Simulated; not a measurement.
# YbSi2 (P6/mmm): single point with PBEsol

Aim: the single point of YbSi2 with PBEsol.

Program: an electronic-structure code. These are calculated values, not measurements. Logs are shortened: lines on timing, memory, paths and dates and some standing lists are left out, and cuts for length are marked.

### 1 The structure

It takes space group P6/mmm (No. 191, hexagonal). Conventional cell: a = 3.771 Å, b = 3.771 Å, c = 4.098 Å, α = 90.00°, β = 90.00°, γ = 120.00°. Yb (site symmetry 6/mmm) has 12 Si at 2.99 Å as nearest neighbours. Around Si (site symmetry -6m2) lie 3 Si at 2.18 Å.

### 2 Single point, PBEsol, collinear spin, ferromagnetic start

Input file input.yaml:

```yaml
crystal:
  lattice:
    - [3.771, 0.0, 0.0]
    - [-1.8855, 3.2657817977, 0.0]
    - [0.0, 0.0, 4.098]
  atoms:
    - { symbol: Yb, position: [0.0, 0.0, 0.0], spin: 2.0 }
    - { symbol: Si, position: [0.6666666667, 0.3333333333, 0.5] }
    - { symbol: Si, position: [0.3333333333, 0.6666666667, 0.5] }
hamiltonian:
  xc: pbesol
  pseudopotentials: { kind: paw }
magnetization:
  spin_polarized: true
  initial_magnetization: 2.0
  spin_locking: { lock_magnetization: hard }
kpoints:
  mp_grid: { grid: [7, 7, 6] }
scf:
  occupations: { method: fermi_dirac, width: 0.05 }
  lower_state_search: "off"
output:
  forces: true
  stress: true
  eigenvalues: true
```

Potentials or basis: built-in PAW.

Launch:

```console
$ dft run input.yaml --threads 2 --pin off --max-ram 5632MiB --backend cpu --events-out ev --progress --plain --runs-dir out
```

Standard output:

```text
Warning: output.stress: scf.convergence.dr2_threshold = 1e-7 eV (the SCF's general default) is looser than the 3e-10 eV advised for a printed stress (1e-10 eV for each atom of the cell: 3). What an SCF threshold leaves in a stress goes as its square root, and in the free energy as the threshold itself, and one threshold admits the most on a small cell: of the crystals measured, under no hybrid functional and no lock of the moments, on runs that ended without the residual-converged pass, on stresses that held no estimate of that error, the worst erred by over 100 MPa in a component at 1e-7 eV an atom and by under 5 at 1e-10. Set scf.convergence.dr2_threshold to 3e-10 eV or tighter. The threshold is an SCF's pass mark: one that does not reach it within its budget of iterations ends unconverged, or closes short of it on a stop that the run arms, and scf.convergence.dr2_threshold's page says what that costs each kind of run
Warning: RAYON_NUM_THREADS=2 ignored (pool sized by the plan → 2); use --threads N
Engine: dft, x86_64-unknown-linux-gnu
Pseudopotentials: kind: paw
Pseudopotential: Yb, paw, valence charge 24, recommended cutoff 420 eV (normal), Yb.paw
Pseudopotential: Si, paw, valence charge 4, recommended cutoff 420 eV (normal), Si.paw
Functional definition: PBEsol
  exchange = pbesol_x
  correlation = pbesol_c
Crystal: 3 atoms, lattice volume = 50.468 Å³
Basis set: ecut = 420 eV, 985 PW (Γ), exchange–correlation on 54×54×60 points (8 copies of the dense FFT grid, shifted against one another)
Bands: 21, of which v1, the nominal top of the filled ones, is band 16 counted from 1 (15 counted from 0)
Symmetry: 24 space group operations
Space group: P6/mmm (ITA 191), of the structure as read, at distance tolerance 3.7e-5 Å
Magnetic group: BNS 191.233 (UNI 1463), of the structure as read, at distance tolerance 3.7e-5 Å
k-points: 32 of 294
Non-local potential: Yb, projectors of the file, l = 0: 3, l = 1: 2, l = 2: 2, l = 3: 3
Non-local potential: Si, projectors of the file, l = 0: 2, l = 1: 2, l = 2: 2
PAW form: soft (Blöchl's): semilocal exchange-correlation on the pseudo side does not see the compensation charge
PAW frozen core: Yb, regenerated for the run's functional, and the local potential with it (the file was generated under x = pbe(κ = 0.804, μ = 0.2195149727645171), c = pbe(β = 0.06672455060314922))
PAW frozen core: Si, regenerated for the run's functional, and the local potential with it (the file was generated under x = pbe(κ = 0.804, μ = 0.2195149727645171), c = pbe(β = 0.06672455060314922))
PAW one-centre angular grid: Yb, 590 points (default); XC on 64 Gauss nodes
PAW one-centre angular grid: Si, 110 points (default); XC on 64 Gauss nodes
Initial density: superposition of atomic densities (chi_scale 0.1, normalization cell)
Starting moments: Σ|m| = 2 μB on 1 of 3 sites
Initial wavefunctions: pseudopotential atomic-orbital guess
Functional: x = pbesol(κ = 0.804, μ = 0.12345679012345678), c = pbesol(β = 0.046)
SCF iter   1: F=—  HF=-14922.312821 eV  |F-HF|=—  |Δ(HF+E_count)|=         —  Δρ=1.81e-1 (↑9.97e-2 ↓1.81e-1)  dr2=4.00e1  dr2_m=8.69e-1  M=2.000 μB ∫|m|=2.038 μB  β_m=0.30  ethr=3.10e-3  ⟨swp⟩=6.5  Hψ=7317  notcnv=0
preconditioner: auto → Kerker (q_TF=auto, 2.529 Å⁻¹)  [metal: Δε(μ)=0.001 eV  Ē_g=9.409 eV  σ=0.050 eV  W_gap=0.00  n_scr=20 (ndim 8)  ℏωp=28.6 eV  f_vac=0.000  D(μ)=15.28/eV (n_scr^D=362)]
spin=Collinear: Kerker preconditioning applied to the charge; magnetization (m = ρ↑ − ρ↓) channel mixes plain (no charge-response kernel on spin).
SCF iter   2: F=—  HF=-14927.579403 eV  |F-HF|=—  |Δ(HF+E_count)|=    5.27e0  Δρ=1.95e-1 (↑2.90e-2 ↓1.95e-1)  dr2=1.22e1  dr2_m=5.21e0  M=2.000 μB ∫|m|=2.000 μB  β_m=0.21  ethr=3.10e-3  ⟨swp⟩=4.0  Hψ=4568  notcnv=0
SCF iter   3: F=—  HF=-14920.971980 eV  |F-HF|=—  |Δ(HF+E_count)|=    6.61e0  Δρ=1.49e-1 (↑3.78e-2 ↓1.49e-1)  dr2=5.43e0  dr2_m=3.84e0  M=2.000 μB ∫|m|=2.000 μB  β_m=0.38  ethr=3.10e-3  ⟨swp⟩=4.2  Hψ=4531  notcnv=0  defer=41
SCF iter   4: F=—  HF=-14919.744425 eV  |F-HF|=—  |Δ(HF+E_count)|=    1.23e0  Δρ=3.13e-2 (↑3.13e-2 ↓1.11e-2)  dr2=9.92e-1  dr2_m=9.08e-2  M=2.000 μB ∫|m|=2.000 μB  β_m=0.51  ethr=3.10e-3  ⟨swp⟩=3.8  Hψ=3403  notcnv=0  defer=57
SCF iter   5: F=—  HF=-14920.103993 eV  |F-HF|=—  |Δ(HF+E_count)|=   3.60e-1  Δρ=9.36e-2 (↑1.70e-2 ↓9.36e-2)  dr2=5.93e0  dr2_m=6.81e-1  M=2.000 μB ∫|m|=2.000 μB  β_m=0.58  ethr=3.10e-3  ⟨swp⟩=3.1  Hψ=2836  notcnv=0  defer=23  recentre
SCF iter   6: F=—  HF=-14919.753742 eV  |F-HF|=—  |Δ(HF+E_count)|=   3.50e-1  Δρ=5.35e-2 (↑4.95e-3 ↓5.35e-2)  dr2=1.66e0  dr2_m=2.74e-1  M=2.000 μB ∫|m|=2.000 μB  β_m=0.43  ethr=3.10e-3  ⟨swp⟩=2.1  Hψ=1994  notcnv=0  defer=17
SCF iter   7: F=—  HF=-14919.716309 eV  |F-HF|=—  |Δ(HF+E_count)|=   3.74e-2  Δρ=4.69e-2 (↑3.57e-3 ↓4.69e-2)  dr2=1.24e0  dr2_m=2.18e-1  M=2.000 μB ∫|m|=2.000 μB  β_m=0.37  ethr=3.10e-3  ⟨swp⟩=1.1  Hψ=1419  notcnv=0  defer=16
SCF iter   8: F=—  HF=-14919.611468 eV  |F-HF|=—  |Δ(HF+E_count)|=   1.05e-1  Δρ=1.36e-2 (↑1.35e-3 ↓1.36e-2)  dr2=1.29e-1  dr2_m=1.79e-2  M=2.000 μB ∫|m|=2.000 μB  β_m=0.41  ethr=3.10e-3  ⟨swp⟩=1.7  Hψ=1416  notcnv=0  defer=16
SCF iter   9: F=—  HF=-14919.605337 eV  |F-HF|=—  |Δ(HF+E_count)|=   6.13e-3  Δρ=7.83e-3 (↑9.70e-4 ↓7.83e-3)  dr2=4.45e-2  dr2_m=5.61e-3  M=2.000 μB ∫|m|=2.000 μB  β_m=0.54  ethr=4.04e-4  ⟨swp⟩=1.7  Hψ=1978  notcnv=0  defer=23
SCF iter  10: F=—  HF=-14919.647777 eV  |F-HF|=—  |Δ(HF+E_count)|=   4.24e-2  Δρ=2.70e-2 (↑2.71e-3 ↓2.70e-2)  dr2=3.88e-1  dr2_m=6.88e-2  M=2.000 μB ∫|m|=2.000 μB  β_m=0.58  ethr=1.39e-4  ⟨swp⟩=2.9  Hψ=2855  notcnv=0  defer=25  recentre
SCF iter  11: F=—  HF=-14919.601663 eV  |F-HF|=—  |Δ(HF+E_count)|=   4.61e-2  Δρ=2.01e-3 (↑1.83e-4 ↓2.01e-3)  dr2=2.20e-3  dr2_m=4.44e-4  M=2.000 μB ∫|m|=2.000 μB  β_m=0.65  ethr=1.39e-4  ⟨swp⟩=3.0  Hψ=3284  notcnv=0  defer=34
SCF iter  12: F=—  HF=-14919.601784 eV  |F-HF|=—  |Δ(HF+E_count)|=   1.21e-4  Δρ=5.99e-4 (↑1.81e-4 ↓5.99e-4)  dr2=3.11e-4  dr2_m=2.11e-5  M=2.000 μB ∫|m|=2.000 μB  β_m=0.83  ethr=6.89e-6  ⟨swp⟩=1.7  Hψ=1565  notcnv=0  defer=34
SCF iter  13: F=—  HF=-14919.601801 eV  |F-HF|=—  |Δ(HF+E_count)|=   1.77e-5  Δρ=7.46e-5 (↑3.83e-5 ↓7.46e-5)  dr2=3.64e-6  dr2_m=7.83e-7  M=2.000 μB ∫|m|=2.000 μB  β_m=0.91  ethr=9.73e-7  ⟨swp⟩=2.2  Hψ=2006  notcnv=0  defer=34
SCF iter  14: F=—  HF=-14919.601803 eV  |F-HF|=—  |Δ(HF+E_count)|=   2.06e-6  Δρ=4.13e-5 (↑1.60e-5 ↓4.13e-5)  dr2=1.07e-6  dr2_m=2.12e-7  M=2.000 μB ∫|m|=2.000 μB  β_m=0.96  ethr=1.14e-8  ⟨swp⟩=2.0  Hψ=2315  notcnv=0  defer=34
SCF iter  15: F=—  HF=-14919.601803 eV  |F-HF|=—  |Δ(HF+E_count)|=   1.73e-7  Δρ=5.71e-5 (↑2.97e-6 ↓5.71e-5)  dr2=4.84e-7  dr2_m=3.67e-7  M=2.000 μB ∫|m|=2.000 μB  β_m=0.64  ethr=3.34e-9  ⟨swp⟩=2.0  Hψ=2328  notcnv=0  defer=34
SCF iter  16: F=—  HF=-14919.601803 eV  |F-HF|=—  |Δ(HF+E_count)|=   3.46e-7  Δρ=1.45e-5 (↑2.44e-6 ↓1.45e-5)  dr2=1.51e-7  dr2_m=2.21e-8  M=2.000 μB ∫|m|=2.000 μB  β_m=0.82  ethr=1.51e-9  ⟨swp⟩=2.0  Hψ=2071  notcnv=0  defer=34
SCF iter  17: F=-14919.601803 eV  HF=-14919.601803 eV  |F-HF|=3.35e-9  |Δ(HF+E_count)|=   1.11e-8  Δρ=2.69e-6 (↑7.39e-7 ↓2.69e-6)  dr2=2.57e-9  dr2_m=9.34e-10  M=2.000 μB ∫|m|=2.000 μB  ethr=3.13e-10  ⟨swp⟩=7.9  Hψ=5913  notcnv=0
SCF 1 converged in 17 iterations: F = -14919.601803 eV  dr2 = 2.57e-9
SCF converged after 17 iterations
Stability checked in part: among states of this total moment the steps that led to this state did not find it unstable. No probe was made; neither looks for a lower state of another moment (fixed_total_moment; see scf.lower_state_search)
Magnetization: 2.0000 μB (17.0000 up, 15.0000 down)
Absolute magnetization: 2.0000 μB (∫|ρ↑−ρ↓|, with the PAW one-centre terms)
Spin contamination: 0.0006 ħ² per cell (⟨S²⟩ above its minimum at these occupations)
Per-site moments (μB) at R_I (Å): [(0.7794672904559348, 1.2332679385000378), (0.1521263855952906, 0.8980899943635289), (0.15212638559529051, 0.8980899943635289)]
Free energy (F): -14919.601803 eV
Harris-Foulkes:  -14919.601803 eV  (|F-HF|=3.35e-9)
Internal energy: -14919.542073 eV  (E = F + TS)
E sigma→0 (E₀):  -14919.571938 eV
Entropy (-TS):   -0.059729 eV (-19.910 meV/atom)
Fermi energy:    13.851484 (↑ 15.026039, ↓ 12.676928) eV
--- Per-component energies (eV) ---
  E_band       = 117.521273
  E_kinetic    = 458.570153
  E_local      = -6297.948862  (includes V_loc(G=0)·N_el)
  E_nonlocal   = 582.079382
  E_hartree    = 2775.879453
  E_xc         = -282.199983
  E_vxc        = -310.486289  (∫ρ·V_xc dr)
  E_paw        = -8220.114862  (= ΣΔE_a)
  E_vpaw       = 133.545759  (= ΣTr[D̂ρ^β])
  E_aug_tail   = 0.000014  (compensation charges beyond the density's cutoff)
  E_ewald      = -3936.999685
  E_core_change = 1.192315  (= ΣΔE_core)
  E_smearing   = -0.059729  (= −TS)
  E_closure    = -0.000000  (closes the sum)
  Σ components = -14919.601803   (vs F -14919.601803, Δ=0.00e0)
--- Forces (eV/Å), atoms counted from 1 ---
  atom   1  Yb    -0.00000000     0.00000000     0.00000000
  atom   2  Si     0.00000000     0.00000000     0.00000000
  atom   3  Si    -0.00000000    -0.00000000     0.00000000
  max |Σ_I F_I| component: 9.25e-18 eV/Å
--- Stress (GPa, compression-positive) ---
       24.275989       0.000000      -0.000000
        0.000000      24.275989      -0.000000
       -0.000000      -0.000000       0.256120
  P = ⅓ Tr σ = 16.2694 GPa (162.694 kbar)
--- Band table (eV; the first three rows and the last of 64) ---
  k-point 0 ↑: bands = ["-38.3434", "-10.6017", "-10.4343", "-10.4343", "0.6096", "10.4939", "10.7066", "10.7066", "11.8021", "11.8656", "11.9895", "11.9895", "11.9904", "11.9904", "12.1531", "12.2081", "14.6975", "15.3592", "15.3592", "17.5388", "17.5388"]
  k-point 1 ↑: bands = ["-38.3430", "-10.6363", "-10.4321", "-10.4321", "0.8374", "9.1068", "10.7967", "10.7967", "11.8213", "11.9498", "12.0091", "12.0091", "12.0504", "12.0504", "12.1532", "13.5452", "14.5468", "14.5468", "14.8453", "17.2687", "17.2687"]
  k-point 2 ↑: bands = ["-38.3422", "-10.7043", "-10.4275", "-10.4275", "1.3659", "7.5222", "10.9757", "10.9757", "11.8584", "11.9439", "12.0653", "12.0653", "12.1533", "12.2459", "12.2459", "13.6412", "13.6412", "15.2402", "15.5032", "15.8660", "15.8660"]
  k-point 31 ↓: bands = ["-38.0226", "-10.3208", "-10.3207", "-10.2584", "4.2431", "5.5680", "8.7778", "10.8556", "11.6288", "12.3917", "12.4552", "12.4649", "12.4908", "12.4979", "12.5394", "12.5692", "15.6341", "17.6330", "18.1765", "19.1830", "19.6743"]
```

Run time: 9.1 s. Hardware: 2 threads of Intel Xeon at 2.50GHz (Skylake/Cascade Lake), shared host; peak memory 0.39 GiB.

What came out:

| Quantity | Value |
| --- | --- |
| Free energy | -14919.6018 eV |
| Pressure | 16.3 GPa |
| Net moment | 2.00 μB per cell |
| Absolute moment | 2.00 μB per cell |
| Site moments | Yb +0.78; Si +0.15 μB |

Caveat: spin-orbit coupling is left out, which moves the levels of the heavy elements; the total moment is fixed, so each spin has its own Fermi level; without U or exact exchange the f levels are misplaced, which can close gaps and shift moments and volumes; the PAW data sets come from PBE, with cores solved anew for the run's functional, which leaves a small shift of forces and pressure; the thresholds are loose for stress. The state reached can hang on the start; a lower one may exist.
